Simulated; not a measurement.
# Energy landscape near a MoW structure

Theory: DFT PBEsol, scalar-relativistic, plane waves, PAW.

Settings: cutoff 420 eV, Γ-centred mesh 16×16×10 on the computed 2-atom cell, Gaussian smearing of 0.10 eV; no spin polarisation.

Reference cell:

```xyz
2
Lattice="1.5793 -2.2343 0.0000 1.5793 2.2343 0.0000 0.0000 0.0000 4.4866" Properties=species:S:1:pos:R:3 pbc="T T T"
Mo    0.0000    0.0000    0.0000
W     1.5793    0.0000    2.2433
```

Each variant moves atoms of this cell by the vectors given, if any (Å), and then applies a symmetric strain (tensor components, Cartesian axes). The reference cell isn't relaxed at this level. Energies are per atom at zero smearing, counted from the lowest variant. Pressure is positive in compression.

1. strain (xx yy zz yz xz xy, %) 0.87 0.66 3.77 0.00 -1.86 0.00
2. strain (xx yy zz yz xz xy, %) 7.42 3.45 -3.56 0.00 0.00 0.00
3. strain (xx yy zz yz xz xy, %) 0.60 1.26 9.93 0.00 0.00 0.00

```tsv
result	ΔE (meV/atom)	P (GPa)
A	86.7	-21.31
B	203.8	-28.90
C	0.0	-18.33
```

(1) Which variant gave which result?

Spin–orbit coupling is left out, which can shift energies with elements as heavy as these.

Answers

(1) A is 2, B is 3, C is 1. The pressure falls as the cell grows: from the smallest volume to the largest the variants are 1, 2, 3.

Run times: 3 timed runs behind this (PBEsol single point; inputs of 2 atoms) took 9.6 to 20 s of wall time each, on one thread (processor not recorded). The program was a development build.
